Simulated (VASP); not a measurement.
# InSb (F-43m) in VASP: notebook, part 2 of 2

VASP 6.6.1. Earlier steps stand in the parts before.

**5. Relaxation of cell and atoms, PBEsol**

This run uses another cell than the first one, of 33.98 Å³/atom, 0.965 times its volume.

INCAR

```
SYSTEM = InSb
PREC = Accurate
ENCUT = 600
EDIFF = 1E-6
ISMEAR = 0
SIGMA = 0.03
LREAL = .FALSE.
LASPH = .TRUE.
NELM = 80
ALGO = Normal
ISIF = 3
LWAVE = .FALSE.
LCHARG = .FALSE.
GGA = PS
IBRION = 2
NSW = 90
EDIFFG = -0.01
```

KPOINTS

```
Automatic mesh
0
G
  10 10 10
  0 0 0
```

POSCAR

```
InSb
1.0
    0.0000000000      3.2391000000      3.2391000000
    3.2391000000      0.0000000000      3.2391000000
    3.2391000000      3.2391000000      0.0000000000
In Sb
1 1
Direct
    0.0000000000      0.0000000000      0.0000000000
    0.2500000000      0.2500000000      0.2500000000
```

Potentials or basis: VASP PAW PBE potentials, release 64 (In_d, Sb).

The run is started by

```
> cat potpaw_PBE.64/In_d/POTCAR potpaw_PBE.64/Sb/POTCAR > POTCAR
> mpirun -np 1 vasp_std > vasp.out
```

OUTCAR:

```text
SYSTEM = InSb
   PREC = Accurate
   ENCUT = 600
   EDIFF = 1E-6
   ISMEAR = 0
   LREAL = .FALSE.
   LASPH = .TRUE.
   NELM = 80
   ISIF = 3
   GGA = PS
   IBRION = 2
   NSW = 90
   EDIFFG = -0.01

 ion  position               nearest neighbor table
   1  0.000  0.000  0.000-   2 2.81   2 2.81   2 2.81   2 2.81
   2  0.250  0.250  0.250-   1 2.81   1 2.81   1 2.81   1 2.81

  LATTYP: Found a face centered cubic cell.
 ALAT       =     6.4782000000

  Lattice vectors:

 A1 = (   0.0000000000,   3.2391000000,   3.2391000000)
 A2 = (   3.2391000000,   0.0000000000,   3.2391000000)
 A3 = (   3.2391000000,   3.2391000000,   0.0000000000)

Analysis of symmetry for initial positions (statically):
=====================================================================
 Subroutine PRICEL returns:
 Original cell was already a primitive cell.

 Routine SETGRP: Setting up the symmetry group for a
 face centered cubic supercell.

 Subroutine GETGRP returns: Found 24 space group operations
 (whereof 24 operations were pure point group operations)
 out of a pool of 48 trial point group operations.

The static configuration has the point symmetry T_d .

Analysis of symmetry for dynamics (positions and initial velocities):
=====================================================================
 Subroutine PRICEL returns:
 Original cell was already a primitive cell.

 Routine SETGRP: Setting up the symmetry group for a
 face centered cubic supercell.
[... 166 lines left out ...]
  external PRESSURE =       8.7999929 kB  Pullay stress =       0.0000000 kB
[... 23 lines left out ...]
--------------------------------------- Ionic step        2  -------------------------------------------

 number of electron      17.9999998 magnetization

 E-fermi :   4.6953     XC(G=0):  -8.7563

 val. band max:        4.6861368971   @ k =   0.0000   0.0000   0.0000
 cond. band min:       5.1124891814   @ k =   0.5000   0.0000   0.0000
 fundamental gap:      0.4263522843
 Fermi energy:         4.6952739681

 k-point     1 :       0.0000    0.0000    0.0000
  band No.  band energies     occupation
      1      -9.7992      2.00000
      2      -9.7992      2.00000
      3      -9.7992      2.00000
      4      -9.7199      2.00000
      5      -9.7199      2.00000
      6      -5.8970      2.00000
      7       4.2753      2.00000
      8       4.6861      1.33333
      9       4.6861      1.33333
     10       4.6861      1.33333
     11       7.6202      0.00000
     12       7.6202      0.00000
     13       7.6202      0.00000
[... 403 lines left out ...]
--------------------------------------- Ionic step        3  -------------------------------------------

 number of electron      17.9999999 magnetization

 Free energy of the ion-electron system (eV)
  ---------------------------------------------------
  ext. energy  EPLUGINS =         0.00000000
  ---------------------------------------------------
  free energy    TOTEN  =        -7.69983402 eV

  energy without entropy =       -7.69978774  energy(sigma->0) =       -7.69981088

 E-fermi :   4.7705     XC(G=0):  -8.7870

 val. band max:        4.7613194605   @ k =   0.0000   0.0000   0.0000
 cond. band min:       5.1999534527   @ k =   0.5000   0.0000   0.0000
 fundamental gap:      0.4386339922
 Fermi energy:         4.7704565351

 k-point     1 :       0.0000    0.0000    0.0000
  band No.  band energies     occupation
      1      -9.7386      2.00000
      2      -9.7386      2.00000
      3      -9.7386      2.00000
      4      -9.6574      2.00000
      5      -9.6574      2.00000
      6      -5.8669      2.00000
      7       4.3916      2.00000
      8       4.7613      1.33333
      9       4.7613      1.33333
     10       4.7613      1.33333
     11       7.6947      0.00000
     12       7.6947      0.00000
     13       7.6947      0.00000
[... 397 lines left out ...]
  FREE ENERGIE OF THE ION-ELECTRON SYSTEM (eV)
  ---------------------------------------------------
  free  energy   TOTEN  =        -7.6998340192 eV

  energy  without entropy=       -7.6997877405  energy(sigma->0) =       -7.69981088

 reached required accuracy - stopping structural energy minimisation
```

CONTCAR:

```text
InSb
   1.00000000000000
    -0.0000000000000000    3.2603245816784452    3.2603245816784452
     3.2603245816784452    0.0000000000000000    3.2603245816784452
     3.2603245816784452    3.2603245816784452    0.0000000000000000
  In              Sb
     1     1
Direct
     0.0000000000000000    0.0000000000000000    0.0000000000000000
     0.2500000000000000    0.2500000000000000    0.2500000000000000

  0.00000000E+00  0.00000000E+00  0.00000000E+00
  0.00000000E+00  0.00000000E+00  0.00000000E+00
```

It took 75 s on 1 thread of Intel Xeon 6975P-C (Granite Rapids), shared host; peak memory 0.27 GiB.

What came out:

* Free energy: -7.6998 eV
* Relaxed volume: 34.66 Å³/atom
* Relaxed cell: a = 4.611 Å, b = 4.611 Å, c = 4.611 Å, α = 60.00°, β = 60.00°, γ = 60.00°
* Space group after relaxing (to 0.05 Å): F-43m (No. 216)
* Energy gained by relaxing: 1.8 meV/atom
* Ionic steps: 3
* Pressure after relaxing: 0.0 GPa
* Band gap on the k mesh: none (metal or under the smearing width)

The path:
| step | energy change (eV) | largest force (eV/Å) | pressure (GPa) | volume (Å³) |
| --- | --- | --- | --- | --- |
| 1 | 0.0000 | 0.0000 | 0.88 | 67.97 |
| 2 | -0.0031 | 0.0000 | -0.31 | 69.82 |
| 3 | -0.0036 | 0.0000 | -0.01 | 69.31 |

Final structure:
```xyz
2
Lattice="0.0000 3.2603 3.2603 3.2603 0.0000 3.2603 3.2603 3.2603 0.0000" Properties=species:S:1:pos:R:3 pbc="T T T"
In    0.0000    0.0000    0.0000
Sb    1.6302    1.6302    1.6302
```

Caveat: the PAW data sets were made with another functional, which shifts forces and pressure a little; this crystal is a semiconductor, whose small gap the functional closes, so the metal is an error of the method. Zero-point motion and thermal expansion aren't in these numbers.

**6. Overview**

```csv
level,gap on the mesh (eV),pressure (GPa),relaxed volume (Å³/atom)
r2SCAN,none,0.0,-
RPBE,none,0.0,37.88
PBEsol,none,0.0,34.66
```

Alike in all rows: task relaxation of cell and atoms; potentials or basis VASP PAW PBE potentials, release 64 (In_d, Sb); no spin polarisation; cell relaxed; k mesh 10 × 10 × 10; cutoff (eV) 600; smearing gaussian 0.03 eV.

Caveats: the PAW data sets were made with another functional, which shifts forces and pressure a little; this crystal is a semiconductor, whose small gap the functional closes, so the metal is an error of the method; the relaxation stopped at its first step, so nothing moved (some runs).

Total energies depend on the potentials used, so only differences within one code and one set of settings carry meaning.
